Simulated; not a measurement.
Crystal: TaP.

```
Ta P
1.0
    -1.66250    1.66250    5.70070
     1.66250   -1.66250    5.70070
     1.66250    1.66250   -5.70070
Ta P
2 2
Direct
  0.74958 0.74958 0.00000
  0.49958 0.99958 0.50000
  0.16642 0.16642 0.00000
  0.91642 0.41642 0.50000
```

The cell is a database's computed one.

- Program: an electronic-structure code
- Task: relaxation of cell and atoms
- Functional: PBEsol
- Dispersion: D4
- Potentials or basis: built-in PAW
- Cutoff: 420 eV (not typed: the program's choice for these potentials)
- k mesh: 11 × 11 × 11
- Occupations: fermi-dirac, width 0.05 eV
- Spin: no spin polarisation

At the start: volume 15.76 Å³/atom.

Problem. Where does the relaxation end?

Solution. It ends after 5 steps and the volume is 15.27 Å³/atom (-3.1 %); space group I4_1md (No. 109, to 0.05 Å).

Step by step:
| step | energy change (eV) | largest force (eV/Å) | volume (Å³) |
| --- | --- | --- | --- |
| 1 | 0.0000 | 0.0132 | 63.02 |
| 2 | -0.0152 | 0.0245 | 59.66 |
| 3 | -0.0410 | 0.0010 | 61.16 |
| 4 | -0.0411 | 0.0017 | 61.10 |
| 5 | -0.0406 | 0.0016 | 61.10 |

Final structure:
```
CELL_PARAMETERS angstrom
-1.64994 1.64994 5.61094
1.64994 -1.64994 5.61094
1.64994 1.64994 -5.61094
ATOMIC_POSITIONS crystal
Ta 0.74929 0.74929 0.00000
Ta 0.49929 0.99929 0.50000
P 0.16671 0.16671 0.00000
P 0.91671 0.41671 0.50000
```

Caveat: the plane-wave basis is chosen anew once the cell has moved, so the energies of steps on either side of that aren't comparable; the PAW data sets come from PBE, with cores solved anew for the run's functional, which leaves a small shift of forces and pressure.

Time and hardware: the PBEsol+D4 cell relaxation behind this (4 atoms in its input) took 25 s on 2 threads of Intel Xeon Platinum 8375C (Ice Lake), with a peak memory of 0.56 GiB. Launch command: `dft run input.yaml --threads 2 --pin off --max-ram 5632MiB --backend cpu --events-out ev --progress --plain --runs-dir out`. The host was shared with other jobs. The program was a development build.
